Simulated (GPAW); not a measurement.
A run of GPAW 26.7.0 is set up as follows.

The input run.py:

```python
import numpy as np
from ase.dft.bandgap import bandgap
from ase.io import read, write
from ase.units import GPa
from gpaw import GPAW, PW
from gpaw.hyperfine import hyperfine_parameters

atoms = read('CaNi2.xyz')
atoms.set_initial_magnetic_moments([1.0, 1.0, 1.0, 1.0, 0.0, 0.0])

calc = GPAW(mode=PW(600),
            xc='PBE',
            kpts={'size': (7, 7, 7), 'gamma': True},
            occupations={'name': 'fermi-dirac', 'width': 0.05},
            setups={'Ni': 'v3'},
            nbands=-27,
            convergence={'density': 1e-05, 'energy': 1e-05},
            maxiter=150,
            txt='gpaw.txt')
atoms.calc = calc
energy = atoms.get_potential_energy()
forces = atoms.get_forces()
stress = atoms.get_stress()
calc.write('gs.gpw')
write('result.traj', atoms)
print(f'Energy: {energy:.6f} eV')
print('Forces (eV/A):')
print(forces.round(4))
print('Stress (GPa):', (stress / GPa).round(3))
print('Moments:', calc.get_magnetic_moments().round(3))
print('Fermi level:', round(calc.get_fermi_level(), 4), 'eV')
print(f'Gap: {bandgap(calc)[0]:.4f} eV, direct: {bandgap(calc, direct=True)[0]:.4f} eV')

mu_N = 3.15245125e-8  # eV/T
for core in (True, False):
    A = hyperfine_parameters(calc, exclude_core=not core)
    for a, A_vv in zip(atoms, A):
        iso = np.trace(A_vv) / 3
        dip = np.linalg.eigvalsh(A_vv - iso * np.eye(3))
        print('with core' if core else 'valence', a.symbol, f'contact field {iso / (2 * mu_N):.3f} T, dipolar',
              *(dip / (2 * mu_N)).round(3), 'T')
```

File CaNi2.xyz:

```xyz
6
Lattice="0.0000000000 3.5626648874 3.5626648874 3.5626648874 0.0000000000 3.5626648874 3.5626648874 3.5626648874 0.0000000000" Properties=species:S:1:pos:R:3 pbc="T T T"
Ni     2.6719986656      2.6719986656      0.8906662218
Ni     2.6719986656      0.8906662218      2.6719986656
Ni     0.8906662218      2.6719986656      2.6719986656
Ni     0.8906662218      0.8906662218      0.8906662218
Ca     5.3439973311      5.3439973311      5.3439973311
Ca     3.5626648874      3.5626648874      3.5626648874
```

Potentials or basis: GPAW PAW data sets (gpaw-data 1.2.1), newer versions, pw.

Run with:

```sh
$ OMP_NUM_THREADS=1 python run.py
```

Question: What does it give for the net moment?

Answer: 0.00 μB per cell.

Question: What does it give for the pressure?

Answer: 3.2 GPa.

Caveat: the dipolar part lacks the spin inside other atoms' spheres.

Time and hardware: the GPAW run behind this (6 atoms in its input) needed 4.5 min of wall time on one thread of Intel Xeon 6975P-C (Granite Rapids). The host was shared with other jobs.
